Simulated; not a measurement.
## TiAu: zone-centre modes under pressure

TiAu, Pm-3m, a = 3.221 Å. The structure is a COD entry; whether it is the stable form wasn't checked. The program: PBEsol, PAW, 420 eV, Γ-centred 14×14×14 mesh on 2 atoms, Fermi-Dirac smearing 0.15 eV; no spin polarisation. Cell and atoms are relaxed at each pressure with the symmetry kept; optical modes at Γ by linear response, in cm⁻¹, the highest.

| P (GPa) | V (Å³/atom) | ω1 |
| --- | --- | --- |
| 0 | 16.715 | 146.0 |
| 3 | 16.411 | 154.8 |
| 10 | 15.807 | ? |

Get the mode's Grüneisen parameter γ = −d ln ω/d ln V from the other rows and predict the missing frequency.

ln(V/V0) = 0.0000, -0.0184, -0.0559; a line through ln(ω/ω0) of the 2 known rows gives ω1: γ = 3.181, predicted 174.4, computed 172.6. The miss is 1.1 %: γ isn't constant over this range. In a metal these frequencies hang on the mesh and smearing.

Spin–orbit coupling is left out, which can shift energies with elements as heavy as these.

Time and hardware: 3 timed runs behind this (PBEsol phonon) needed 49 to 50 s of wall time each, on one thread of Arm Neoverse V2. The hosts were shared, so the times are rough. The program was a development build.
